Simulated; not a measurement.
# Stability test of a LiBH4 cell

These are results of DFT PBE, scalar-relativistic, plane waves, PAW, not measurements. Plane waves to 420 eV, a k mesh through Γ of 4×6×6 on the computed 12-atom cell and Gaussian smearing (0.02 eV); no spin polarisation.

The cell below (12 atoms, Ama2 (No. 40)) is relaxed within its symmetry. It is a trial structure, and others of LiBH4 can lie lower.

```yaml
crystal:
  lattice:
    - [6.31838, 0.00000, 0.00000]
    - [0.00000, 2.84251, 2.87383]
    - [0.00000, -2.84251, 2.87383]
  atoms:
    - { symbol: Li, position: [0.50000, 0.98163, 0.98163] }
    - { symbol: Li, position: [0.00000, 0.98163, 0.98163] }
    - { symbol: B, position: [0.75000, 0.51699, 0.99000] }
    - { symbol: B, position: [0.25000, 0.99000, 0.51699] }
    - { symbol: H, position: [0.59254, 0.53658, 0.16540] }
    - { symbol: H, position: [0.40746, 0.16540, 0.53658] }
    - { symbol: H, position: [0.90746, 0.53658, 0.16540] }
    - { symbol: H, position: [0.09254, 0.16540, 0.53658] }
    - { symbol: H, position: [0.75000, 0.72771, 0.76985] }
    - { symbol: H, position: [0.25000, 0.76985, 0.72771] }
    - { symbol: H, position: [0.75000, 0.25559, 0.84022] }
    - { symbol: H, position: [0.25000, 0.84022, 0.25559] }
```

For the test it was strained at random by about 1.5 %, the atoms were moved at random (σ = 0.10 Å), and all was relaxed without symmetry on a coarse k mesh with 0.1 eV smearing.

Q: Does it come back?

A: It returns to Ama2 (No. 40), within 1 meV/atom of the start's energy. No instability shows in this cell, though one random start can't exclude a very soft mode.

Cost: 3 runs of about 2.6 core-minutes in all, on Intel Xeon Processor @ 2.70GHz (shared hosts).